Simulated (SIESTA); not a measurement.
Crystal: WO3.

```
W O
1.0
     3.80620    0.00000    0.00000
     0.00000    3.80620    0.00000
     0.00000    0.00000    3.80620
W O
1 3
Direct
  0.00000 0.00000 0.00000
  0.50000 0.00000 0.00000
  0.00000 0.50000 0.00000
  0.00000 0.00000 0.50000
```

The cell comes from a database or a generator and needn't be the stable form of this composition.

Program: SIESTA 5.4.2. Alike in all runs: task band structure; no spin polarisation; cell as given; k mesh 7 × 7 × 7; smearing fermi-dirac 0.05 eV; grid cutoff 800 Ry; energy shift 0.003 Ry.

Question: Order these runs on this cell by their pressure, lowest first.
A. level LDA; potentials or basis PseudoDojo 0.4 standard (LDA files), DZP (energy shift 0.003 Ry; two zetas on semicore shells)
B. level vdW-DF-cx; potentials or basis PseudoDojo 0.4 standard (PBE files), DZP (energy shift 0.003 Ry; two zetas on semicore shells)
C. level PBEsol; potentials or basis PseudoDojo 0.4 standard (PBEsol files), DZP (energy shift 0.003 Ry; two zetas on semicore shells)
D. level BLYP; potentials or basis PseudoDojo 0.4 standard (PBE files), DZP (energy shift 0.003 Ry; two zetas on semicore shells)

Answer: A (1.2 GPa), C (6.7 GPa), B (8.4 GPa), D (17.2 GPa).

Caveats: short orbitals over semicore shells can move pressures by several GPa; the basis of atomic orbitals isn't converged, which shifts pressures, moduli and gaps; the potentials were made for another functional, which shifts forces and pressure (some runs).

Wall time of the runs with 4 atoms in the input: LDA band structure, 49 s; PBEsol band structure, 49 s; BLYP band structure, 81 s; vdW-DF-cx band structure, 2.9 min. They ran on one thread of AMD EPYC 7R43 (Zen 3) or Intel Xeon Platinum 8488C (Sapphire Rapids). Launch command of the longest: `siesta < WO3.fdf > WO3.out 2>&1`. The times give a sense of scale, and aren't a controlled comparison. The hosts were shared with other jobs, which can slow a run.
